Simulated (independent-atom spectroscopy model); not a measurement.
## Electron backscattering and penetration of Zr₆CoAs₂

Material: Zr₆CoAs₂, density 7.205 g/cm³ (from a DFT-relaxed cell). Monte Carlo simulation with 6000 electron tracks, free-atom Dirac elastic cross sections and the Joy-Luo stopping power; no straggling, secondaries or channelling.

Beam tilt 45° from the normal.

| beam (keV) | backscatter coefficient | mean exit energy / beam energy | depth holding 99 % of tracks (nm) | median deposition depth (nm) | radius holding 90 % of exits (nm) |
| --- | --- | --- | --- | --- | --- |
| 7 | 0.44 | 0.74 | 220 | 61 | 130 |
| 20 | 0.47 | 0.76 | 1200 | 340 | 710 |
| 50 | 0.46 | 0.76 | 5600 | 1600 | 3400 |

Run: 2.8 s of CPU time on 1 thread of Intel(R) Xeon(R) Processor @ 2.60GHz (shared host), peak memory 0.87 GiB.
